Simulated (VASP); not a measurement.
# Li2Se (P1) in VASP: convergence with PREC

Aim: find how far PREC must go before the results for Li2Se settle, at PBE. This setting moves, with any that are tied to it; all else stays.

All numbers are computed with VASP 6.6.1; they aren't measurements. Logs are shortened: lines on timing, memory, paths and dates and some standing lists are left out, and cuts for length are marked.

## (1) The cell of the first run

The typed cell holds 3 atoms: a = 4.246 Å, b = 4.246 Å, c = 4.246 Å, α = 60.00°, β = 60.00°, γ = 60.00°.

The cell isn't the ideal one: atoms moved at random, drawn with an rms of 0.02 Å.

## (2) With PREC Low

The input, INCAR:

```
SYSTEM = Li2Se
PREC = Low
ENCUT = 520
EDIFF = 1E-6
ISMEAR = 0
SIGMA = 0.02
LREAL = .FALSE.
LASPH = .TRUE.
NELM = 80
ALGO = Fast
ISIF = 2
LWAVE = .FALSE.
LCHARG = .FALSE.
GGA = PE
```

The input, KPOINTS:

```
Automatic mesh
0
G
  6 6 6
  0 0 0
```

The input, POSCAR:

```
Li2Se
1.0
    0.0000000000      3.0025000000      3.0025000000
    3.0025000000      0.0000000000      3.0025000000
    3.0025000000      3.0025000000      0.0000000000
Se Li
1 2
Direct
    0.0024410000      0.0024990000     -0.0001840000
    0.7580890000      0.7452640000      0.7533030000
    0.2505190000      0.2506920000      0.2487240000
```

Potentials or basis: VASP PAW PBE potentials, release 64 (Se, Li_sv).

Started as:

```sh
> cat potpaw_PBE.64/Se/POTCAR potpaw_PBE.64/Li_sv/POTCAR > POTCAR
> mpirun -np 1 vasp_std > vasp.out
```

It took 38 s on 1 thread of AMD EPYC 9R45 (Zen 5), shared host; peak memory 0.13 GiB.

Results:

- Free energy: -11.1321 eV
- Largest force: 0.070 eV/Å
- Band gap on the k mesh: 2.95 eV, indirect (least direct gap 3.36 eV)

## (3) With PREC Medium

Changes to INCAR since step 2:

```diff
@@ -1,3 +1,3 @@
 SYSTEM = Li2Se
-PREC = Low
+PREC = Medium
 ENCUT = 520
```

KPOINTS is that of step 2.

POSCAR is that of step 2.

Potentials or basis: VASP PAW PBE potentials, release 64 (Se, Li_sv).

Started as:

```sh
> cat potpaw_PBE.64/Se/POTCAR potpaw_PBE.64/Li_sv/POTCAR > POTCAR
> mpirun -np 1 vasp_std > vasp.out
```

Run time: 32 s. Hardware: 1 thread of AMD EPYC 9R45 (Zen 5), shared host; peak memory 0.14 GiB.

Results:

```yaml
Free_energy: -11.1316 eV
Largest_force: 0.072 eV/Å
Band_gap_on_the_k_mesh: 2.94 eV, indirect (least direct gap 3.36 eV)
```

## (4) With PREC Single

Changes to INCAR since step 3:

```diff
@@ -1,3 +1,3 @@
 SYSTEM = Li2Se
-PREC = Medium
+PREC = Single
 ENCUT = 520
```

KPOINTS is that of step 3.

POSCAR is that of step 3.

Started as:

```sh
> cat potpaw_PBE.64/Se/POTCAR potpaw_PBE.64/Li_sv/POTCAR > POTCAR
> mpirun -np 1 vasp_std > vasp.out
```

Wall time 50 s (1 thread of AMD EPYC 9R45 (Zen 5), shared host); peak memory 0.13 GiB.

Results:

| Property | Result |
| --- | --- |
| Free energy | -11.1319 eV |
| Largest force | 0.069 eV/Å |
| Band gap on the k mesh | 2.95 eV, indirect (least direct gap 3.36 eV) |

## (5) With PREC Normal

Changes to INCAR since step 4:

```diff
@@ -1,3 +1,3 @@
 SYSTEM = Li2Se
-PREC = Single
+PREC = Normal
 ENCUT = 520
```

KPOINTS is that of step 4.

POSCAR is that of step 4.

Started as:

```sh
> cat potpaw_PBE.64/Se/POTCAR potpaw_PBE.64/Li_sv/POTCAR > POTCAR
> mpirun -np 1 vasp_std > vasp.out
```

Wall time 30 s (1 thread of AMD EPYC 9R45 (Zen 5), shared host); peak memory 0.15 GiB.

Results:

```
Free energy            : -11.1312 eV
Largest force          : 0.071 eV/Å
Band gap on the k mesh : 2.94 eV, indirect (least direct gap 3.36 eV)
```

## (6) With PREC High

Changes to INCAR since step 5:

```diff
@@ -1,3 +1,3 @@
 SYSTEM = Li2Se
-PREC = Normal
+PREC = High
 ENCUT = 520
```

KPOINTS is that of step 5.

POSCAR is that of step 5.

Potentials or basis: VASP PAW PBE potentials, release 64 (Se, Li_sv).

Started as:

```sh
> cat potpaw_PBE.64/Se/POTCAR potpaw_PBE.64/Li_sv/POTCAR > POTCAR
> mpirun -np 1 vasp_std > vasp.out
```

Wall time 54 s (1 thread of AMD EPYC 9R45 (Zen 5), shared host); peak memory 0.15 GiB.

What came out:

```yaml
Free_energy: -11.1313 eV
Largest_force: 0.071 eV/Å
Band_gap_on_the_k_mesh: 2.94 eV, indirect (least direct gap 3.36 eV)
```

## (7) With PREC Accurate

Changes to INCAR since step 6:

```diff
@@ -1,3 +1,3 @@
 SYSTEM = Li2Se
-PREC = High
+PREC = Accurate
 ENCUT = 520
```

KPOINTS is that of step 6.

POSCAR is that of step 6.

Potentials or basis: VASP PAW PBE potentials, release 64 (Se, Li_sv).

Started as:

```sh
> cat potpaw_PBE.64/Se/POTCAR potpaw_PBE.64/Li_sv/POTCAR > POTCAR
> mpirun -np 1 vasp_std > vasp.out
```

OUTCAR:

```text
SYSTEM = Li2Se
   PREC = Accurate
   ENCUT = 520
   EDIFF = 1E-6
   ISMEAR = 0
   LREAL = .FALSE.
   LASPH = .TRUE.
   NELM = 80
   ISIF = 2
   GGA = PE

 ion  position               nearest neighbor table
   1  0.002  0.002  1.000-   2 2.58   3 2.58   2 2.59   3 2.60   3 2.61   3 2.61   2 2.61   2 2.62

   2  0.758  0.745  0.753-   1 2.58   1 2.59   1 2.61   1 2.62
   3  0.251  0.251  0.249-   1 2.58   1 2.60   1 2.61   1 2.61

  LATTYP: Found a face centered cubic cell.
 ALAT       =     6.0050000000

  Lattice vectors:

 A1 = (   0.0000000000,   3.0025000000,   3.0025000000)
 A2 = (   3.0025000000,   0.0000000000,   3.0025000000)
 A3 = (   3.0025000000,   3.0025000000,   0.0000000000)

Analysis of symmetry for initial positions (statically):
=====================================================================
 Subroutine PRICEL returns:
 Original cell was already a primitive cell.

 Routine SETGRP: Setting up the symmetry group for a
 face centered cubic supercell.

 Subroutine GETGRP returns: Found  1 space group operations
 (whereof  1 operations were pure point group operations)
 out of a pool of 48 trial point group operations.

The static configuration has the point symmetry C_1 .

Analysis of symmetry for dynamics (positions and initial velocities):
=====================================================================
 Subroutine PRICEL returns:
 Original cell was already a primitive cell.

 Routine SETGRP: Setting up the symmetry group for a
 face centered cubic supercell.

 Subroutine GETGRP returns: Found  1 space group operations
 (whereof  1 operations were pure point group operations)
 out of a pool of 48 trial point group operations.

The dynamic configuration has the point symmetry C_1 .

 Subroutine INISYM returns: Found  1 space group operations
 (whereof  1 operations are pure point group operations),
 and found     1 'primitive' translations

----------------------------------------------------------------------------------------

                                     Primitive cell

  volume of cell :      54.1351

  direct lattice vectors                    reciprocal lattice vectors
     0.000000000  3.002500000  3.002500000    -0.166527893  0.166527893  0.166527893
     3.002500000  0.000000000  3.002500000     0.166527893 -0.166527893  0.166527893
     3.002500000  3.002500000  0.000000000     0.166527893  0.166527893 -0.166527893

  length of vectors
     4.246176221  4.246176221  4.246176221     0.288434772  0.288434772  0.288434772

  position of ions in fractional coordinates (direct lattice)
     0.002441000  0.002499000  0.999816000
     0.758089000  0.745264000  0.753303000
     0.250519000  0.250692000  0.248724000

  ion indices of the primitive-cell ions
   primitive index   ion index
                 1           1
                 2           2
                 3           3

----------------------------------------------------------------------------------------

 KPOINTS: Automatic mesh

Automatic generation of k-mesh.
 Grid dimensions read from file:
 generate k-points for:    6    6    6

 Generating k-lattice:

  Cartesian coordinates                     Fractional coordinates (reciprocal lattice)
    -0.027754649  0.027754649  0.027754649     0.166666667  0.000000000  0.000000000
     0.027754649 -0.027754649  0.027754649     0.000000000  0.166666667  0.000000000
     0.027754649  0.027754649 -0.027754649     0.000000000  0.000000000  0.166666667

  Length of vectors
     0.048072462  0.048072462  0.048072462

  Shift w.r.t. Gamma in fractional coordinates (k-lattice)
     0.000000000  0.000000000  0.000000000

 Subroutine IBZKPT returns following result:
 ===========================================

 Found    112 irreducible k-points:

 Following reciprocal coordinates:
            Coordinates               Weight
  0.000000  0.000000  0.000000      1.000000
  0.166667  0.000000  0.000000      2.000000
  0.000000  0.166667  0.000000      2.000000
  0.000000  0.000000  0.166667      2.000000
  0.166667  0.166667  0.166667      2.000000
  0.333333  0.000000  0.000000      2.000000
[... 16 lines left out ...]
  0.166667 -0.166667 -0.166667      2.000000
  0.333333  0.333333  0.166667      2.000000
 [... further k-points ...]
   k-points           NKPTS =    112   k-points in BZ     NKDIM =    112   number of bands    NBANDS=     10
   number of dos      NEDOS =    301   number of ions     NIONS =      3
   total plane-waves  NPLWV =  32768
   dimension x,y,z NGX =    32 NGY =   32 NGZ =   32
   dimension x,y,z NGXF=    64 NGYF=   64 NGZF=   64
   ions per type =               1   2
   NGX,Y,Z   is equivalent  to a cutoff of  12.53, 12.53, 12.53 a.u.
   NGXF,Y,Z  is equivalent  to a cutoff of  25.06, 25.06, 25.06 a.u.
 SYSTEM =  Li2Se
   PREC   = accura    normal or accurate (medium, high low for compatibility)
   ISTART =      0    job   : 0-new  1-cont  2-samecut
   ICHARG =      2    charge: 1-file 2-atom 10-const
   ISPIN  =      1    spin polarized calculation?
   LNONCOLLINEAR =      F non collinear calculations
   LSORBIT =      F    spin-orbit coupling
   LASPH  =      T    aspherical Exc in radial PAW
   ENCUT  =  520.0 eV  38.22 Ry    6.18 a.u.   7.90  7.90  7.90*2*pi/ulx,y,z
   NELM   =     80;   NELMIN=  2; NELMDL= -5     # of ELM steps
   EDIFF  = 0.1E-05   stopping-criterion for ELM
   LREAL  =      F    real-space projection
   EDIFFG = 0.1E-04   stopping-criterion for IOM
   NSW    =      0    number of steps for IOM
   IBRION =     -1    ionic relax: 0-MD 1-quasi-New 2-CG
   NFREE  =      0    steps in history (QN), initial steepest desc. (CG)
   ISIF   =      2    stress and relaxation
   ISYM   =      2    0-nonsym 1-usesym 2-fastsym
   POTIM  = 0.5000    time-step for ionic-motion
   TEBEG  =    0.0;   TEEND  =   0.0 temperature during run
   PSTRESS=    0.0 pullay stress
   NELECT =      12.0000    total number of electrons
   NUPDOWN=      -1.0000    fix difference up-down
   EMIN   =  10.00;   EMAX   =-10.00  energy-range for DOS
   EFERMI =   0.00;   METHOD = LEGACY
   ISMEAR =     0;   SIGMA  =   0.02  broadening in eV -4-tet -1-fermi 0-gaus
   EFERMI_NEDOS =   21; number of points for ismear=-14 and -15
   IALGO  =     68    algorithm
   IMIX   =      4    mixing-type and parameters
     AMIX     =   0.40;   BMIX     =  1.00
     AMIX_MAG =   1.60;   BMIX_MAG =  1.00
  volume/ion in A,a.u.               =      18.05       121.77
  Fermi-wavevector in a.u.,A,eV,Ry     =   0.990776  1.872296 13.355989  0.981637
  Thomas-Fermi vector in A             =   2.122471
   LORBIT       =      0    0 simple, 1 ext, 2 COOP (PROOUT), +10 PAW based schemes
   GGA     = PE    functional components
   LHFCALC =     F    Hartree Fock is set to
   AEXX    =    0.0000 exact exchange contribution
   IVDW    =     0    specifies the selected vdW correction
   LEPSILON=     F    determine dielectric tensor
   LRPA    =     F    only Hartree local field effects (RPA)
 non-spin polarized calculation
 RMM-DIIS sequential band-by-band and
 Gauss-broadening in eV      SIGMA  =   0.02
  energy-cutoff  :      520.00
  volume of cell :       54.14
 maximum number of plane-waves:      1470
   NGX = 15   NGY = 15   NGZ = 15

 number of electron      12.0000005 magnetization

 Free energy of the ion-electron system (eV)
  ---------------------------------------------------
  ext. energy  EPLUGINS =         0.00000000
  ---------------------------------------------------
  free energy    TOTEN  =       -11.13117270 eV

  energy without entropy =      -11.13117270  energy(sigma->0) =      -11.13117270

 E-fermi :   1.2271     XC(G=0):  -8.2610

 val. band max:        1.0265083592   @ k =   0.0000   0.0000   0.0000
 cond. band min:       3.9704868483   @ k =   0.5000   0.5000   0.0000
 fundamental gap:      2.9439784891
 Fermi energy:         1.2270869205

 k-point     1 :       0.0000    0.0000    0.0000
  band No.  band energies     occupation
      1     -43.7254      2.00000
      2     -43.7014      2.00000
      3     -10.3891      2.00000
      4       0.9688      2.00000
      5       0.9974      2.00000
      6       1.0265      2.00000
      7       4.3865      0.00000
      8       6.6089      0.00000
      9       6.6154      0.00000
     10       6.6253      0.00000
[... 287 lines left out ...]
 k-point    24 :       0.3333    0.3333    0.1667
  band No.  band energies     occupation
      1     -43.7200      2.00000
      2     -43.7061      2.00000
      3     -10.1308      2.00000
      4      -0.9460      2.00000
      5       0.2378      2.00000
      6       0.3337      2.00000
      7       5.6423      0.00000
      8       7.3201      0.00000
      9       7.6776      0.00000
     10       8.0250      0.00000

 [... further k-points ...]

------------------------ aborting loop because EDIFF is reached ----------------------------------------

  FORCE on cell =-STRESS in cart. coord.  units (eV):
  Direction    XX          YY          ZZ          XY          YZ          ZX
  --------------------------------------------------------------------------------------
  -------------------------------------------------------------------------------------
  Total        0.0018422      0.0045828      0.0020806      0.0060823     -0.0033444      0.0420408
  in kB        0.0545205      0.1356320      0.0615782      0.1800107     -0.0989815      1.2442341
  external PRESSURE =       0.0839102 kB  Pullay stress =       0.0000000 kB

 VOLUME and BASIS-vectors are now :
 -----------------------------------------------------------------------------
  energy-cutoff  :      520.00
  volume of cell :       54.14
      direct lattice vectors                 reciprocal lattice vectors
     0.000000000  3.002500000  3.002500000    -0.166527893  0.166527893  0.166527893
     3.002500000  0.000000000  3.002500000     0.166527893 -0.166527893  0.166527893
     3.002500000  3.002500000  0.000000000     0.166527893  0.166527893 -0.166527893

 POSITION                                       TOTAL-FORCE (eV/Angst)
 -----------------------------------------------------------------------------------
      3.00945      3.00928      0.01483        -0.033680      0.029476     -0.027995
      4.49945      4.53795      4.51382         0.020647     -0.068891      0.005267
      1.49950      1.49898      1.50489         0.013033      0.039415      0.022728
 -----------------------------------------------------------------------------------
    total drift:                                0.000114      0.000049     -0.000135

  FREE ENERGIE OF THE ION-ELECTRON SYSTEM (eV)
  ---------------------------------------------------
  free  energy   TOTEN  =       -11.1311726988 eV

  energy  without entropy=      -11.1311726988  energy(sigma->0) =      -11.13117270
```

Wall time 54 s (1 thread of AMD EPYC 9R45 (Zen 5), shared host); peak memory 0.18 GiB.

Results:

```
Free energy            : -11.1312 eV
Largest force          : 0.072 eV/Å
Band gap on the k mesh : 2.94 eV, indirect (least direct gap 3.36 eV)
```

## (8) Result

| PREC | energy less the tightest run, at zero smearing (meV/atom) | largest force (eV/Å) | SCF cycles | CPU time (s) | peak memory (GiB) |
| --- | --- | --- | --- | --- | --- |
| Low | -0.32 | 0.070 | 19 | 37 | 0.13 |
| Medium | -0.14 | 0.072 | 21 | 31 | 0.14 |
| Single | -0.25 | 0.069 | 18 | 49 | 0.13 |
| Normal | -0.01 | 0.071 | 19 | 29 | 0.15 |
| High | -0.06 | 0.071 | 19 | 53 | 0.15 |
| Accurate | 0.00 | 0.072 | 19 | 54 | 0.18 |

Against the tightest run, the energy stays within 1 meV/atom from Low on; the largest force stays within 0.005 eV/Å from Low on. The tightest run that finished is the yardstick and may itself not be fully converged.

Caveats: the cutoff is under 1.25 times the usual one of these potentials, so pressure, stress and relaxed cells hold a basis-set (Pulay) error.
